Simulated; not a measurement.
# Calculated electric field gradients for Li₂TiS₂O

The cell is a Materials Project structure (computed, not necessarily an observed phase), taken as it stands.

```cif
data_Li2TiS2O
_symmetry_space_group_name_H-M 'P2_1/c'
_symmetry_Int_Tables_number 14
_cell_length_a 6.4680
_cell_length_b 12.6279
_cell_length_c 5.5501
_cell_angle_alpha 90.000
_cell_angle_beta 114.251
_cell_angle_gamma 90.000
loop_
_atom_site_label
_atom_site_type_symbol
_atom_site_symmetry_multiplicity
_atom_site_Wyckoff_symbol
_atom_site_fract_x
_atom_site_fract_y
_atom_site_fract_z
Li1 Li 4 e 0.7916 0.5576 0.1579
Li2 Li 4 e 0.5972 0.1376 0.0501
Ti Ti 4 e 0.9814 0.3194 0.1498
S13 S 4 e 0.7908 0.9506 0.1255
S14 S 4 e 0.6192 0.3579 0.0539
O O 4 e 0.9699 0.6939 0.1586
```

One atom of each set is listed.

The numbers come from a DFT calculation (PBE, plane waves and PAW, scalar-relativistic, 420 eV cutoff, Γ-centred 4×2×4 k-points, Fermi–Dirac smearing 0.02 eV).

V_zz is the principal component of the electric field gradient with the largest magnitude, η = (V_xx − V_yy)/V_zz and C_Q = eQV_zz/h.

Li-6: I = 1, Q = -0.8080 mb; 49Ti: I = 7/2, Q = 247.0 mb; ³³S: I = 3/2, Q = -69.40 mb; O-17: I = 5/2, Q = -25.58 mb. Q values from Pyykkö, Mol. Phys. 116, 1328 (2018).

```csv
site,atoms,first shell,V_zz (10²¹ V/m²),η,C_Q (MHz)
Li1,4,"1 O at 2.07 Å, 5 S at 2.60–2.95 Å",-0.080,0.30,0.002
Li2,4,5 S at 2.55–2.82 Å; also 1 O at 2.69 Å,0.030,0.64,-0.001
Ti,4,"2 O at 1.86–1.87 Å, 2 S at 2.23 Å",-2.46,0.23,-14.7
S13,4,1 Ti at 2.23 Å; also 5 Li at 2.55–2.95 Å,0.86,0.87,-1.44
S14,4,1 Ti at 2.23 Å; also 5 Li at 2.65–2.82 Å,-0.96,0.66,1.61
O,4,"2 Ti at 1.86–1.87 Å, 1 Li at 2.07 Å; also 1 Li at 2.69 Å",-0.73,0.96,0.449
```

With these PAW files V_zz is typically within 2 to 3 % of all-electron values, but misses above 10 % occur on Li. Where η is near 1 the sign of V_zz means little.

Timing: the run behind this (24 atoms in its input) needed 40 s on one thread of Intel Xeon 6975P-C (Granite Rapids). Command: `dft run input.yaml --threads 1 --pin off --max-ram 2560MiB --backend cpu --events-out ev --progress --plain --runs-dir out`. The host was shared, so the time is rough. The program was a development build.
